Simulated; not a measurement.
A plane-wave DFT run (scalar-relativistic PAW potentials unless the input names others): input and command.

```yaml
crystal:
  lattice:
    - [2.5923554969, 0.0, 0.0]
    - [-1.2961777485, 2.245045716, 0.0]
    - [0.0, 0.0, 5.04038376]
  atoms:
    - { symbol: Be, position: [0.0, 0.0, 0.0] }
    - { symbol: Be, position: [0.6666666667, 0.3333333333, 0.649633] }
    - { symbol: Be, position: [0.3333333333, 0.6666666667, 0.350367] }
    - { symbol: "N", position: [0.3333333333, 0.6666666667, 0.747058] }
    - { symbol: "N", position: [0.6666666667, 0.3333333333, 0.252942] }
basis:
  ecutwfc: "400 K"
kpoints:
  mp_grid: { grid: [9, 9, 6] }
hamiltonian:
  xc: pbe
  dispersion: d3bj
scf:
  occupations: { method: gaussian, width: 0.05 }
  max_iter: 100
output:
  forces: true
  eigenvalues: true
  stress: true
```

```bash
dft run input.yaml --threads 1 --pin off --max-ram 1228MiB --backend cpu --events-out ev --progress --plain --runs-dir out
```

Question: What is wrong with this input?

Answer: The program refuses it, because of a cutoff in the wrong unit (basis.ecutwfc: 420 → "400 K"). With the sound run's settings it is accepted.

Abridged log:
```
Error: inconsistent input (basis.ecutwfc, kpoints): the smallest per-k basis holds n_pw = 0 plane waves (k-point 1, counted from 0 among those solved) but the deck needs at least 9 band(s) per channel, and no run solves more bands than the smallest per-k basis has plane waves; raise basis.ecutwfc until the smallest per-k basis, which caps the automatic band count, holds at least 9 plane waves
```